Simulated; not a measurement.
The system is YSi2Ir2.

```
CELL_PARAMETERS angstrom
-2.02500 2.02500 4.95250
2.02500 -2.02500 4.95250
2.02500 2.02500 -4.95250
ATOMIC_POSITIONS crystal
Ir 0.25000 0.75000 0.50000
Ir 0.75000 0.25000 0.50000
Y 0.00000 0.00000 0.00000
Si 0.62500 0.62500 0.00000
Si 0.37500 0.37500 0.00000
```

Program: an electronic-structure code. Alike in all runs: task projected density of states; potentials or basis built-in PAW; no spin polarisation; cell as given; k mesh 9 × 9 × 9; smearing fermi-dirac 0.05 eV.

**Question.** Order these runs on this cell by their pressure, lowest first.
A. level PBEsol; cutoff (eV) 420
B. level LDA; cutoff (eV) 420
C. level r2SCAN; cutoff (eV) 500

**Answer.** B (-3.5 GPa), A (0.3 GPa), C (3.0 GPa).

Caveats: the PAW data sets come from PBE, with cores solved anew for the run's functional, which leaves a small shift of forces and pressure; the density of states is complete only up to the lowest level of the last band computed.

Time and hardware: 3 timed runs behind this (inputs of 5 atoms) needed 39 to 79 s of wall time each, on 2 threads of Arm Neoverse N1. The hosts were shared, and the program was a development build.
